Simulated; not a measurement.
**VH2: what a set of calculations says**

Plane-wave DFT with scalar-relativistic PAW potentials. The crystal relaxes under PBE to Fm-3m with a = 4.210 Å, 6.22 Å³/atom. No spin polarisation.

```
V H
1.0
     0.00000    2.10506    2.10506
     2.10506    0.00000    2.10506
     2.10506    2.10506    0.00000
V H
1 2
Direct
  0.00000 0.00000 0.00000
  0.25000 0.25000 0.25000
  0.75000 0.75000 0.75000
```

Each line comes from a run of its own, at the level named and at that level's relaxed cell.

- Compression. PBE: B0 = 175 GPa, B' = 4.0.
- Elasticity. LDA: B = 198, G = 95, E = 246 GPa, ν = 0.29 (Hill).
- Under pressure. PBE: at 60 GPa the volume is 80.2 % of its rest value, relaxed within the start's symmetry (group found there: Fm-3m).

All values are for 0 K without zero-point motion.

Timing: 15 of the runs behind this needed 1.2 to 78 s of wall time each (median 1.7 s), on 1 to 4 threads of AMD EPYC 9R45 (Zen 5) or Arm Neoverse V1 (where recorded). Some shared hosts; development build.
